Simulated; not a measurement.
**What moves the pressure of NbIr?**

```
CELL_PARAMETERS angstrom
2.87823 0.00000 0.00000
0.00000 2.87823 0.00000
0.00000 0.00000 3.87415
ATOMIC_POSITIONS crystal
Nb 0.50000 0.50000 0.50000
Ir 0.00000 0.00000 0.00000
```

Atom numbers follow the list: Nb1, Ir2.

The conventional cell has a = 2.878 Å, b = 2.878 Å, c = 3.874 Å, α = 90.00°, β = 90.00°, γ = 90.00°. Nb (atom 1) has 8 Ir at 2.81 Å and 4 Nb at 2.88 Å as nearest neighbours. Ir (atom 2) is surrounded by 8 Nb at 2.81 Å and 4 Ir at 2.88 Å.

Structure from Materials Project entry mp-1359 (possibly hypothetical), not relaxed further.

All numbers below come from DFT, PBEsol, all-electron LAPW, scalar-relativistic.

Numerical set-up: a Γ-centred 14×14×11 k mesh, Fermi–Dirac smearing of 0.05 eV, basis error target 0.25 meV/atom, no spin polarisation.

Spin–orbit coupling is off unless a change turns it on.

In this reference run the pressure is -8.0 GPa (positive in compression). Each change below is made alone, on the same k mesh, with fractional coordinates held unless an atom is moved; x, y and z are the Cartesian axes.

Q: One change shifts the pressure by -4.6 GPa. Which?
A. z strained by -1 % at fixed volume
B. functional lda
C. functional pbe
D. functional r2scan
E. no relativity
F. volume scaled by 0.98

A: B. The others give: functional pbe, +8.3 GPa; volume scaled by 0.98, +5.2 GPa; z strained by -1 % at fixed volume, +0.2 GPa; no relativity, +15.3 GPa; functional r2scan, +4.7 GPa.

Run times: 7 timed runs behind this (inputs of 2 atoms) took 98 s to 2.6 min of wall time each (median 1.8 min), on one thread of Arm Neoverse V1 or Arm Neoverse V2. Launch command: `dft run input.yaml --threads 1 --pin off --max-ram 2048MiB --backend cpu --events-out ev --progress --plain --runs-dir out`. The hosts were shared, and the program was a development build.
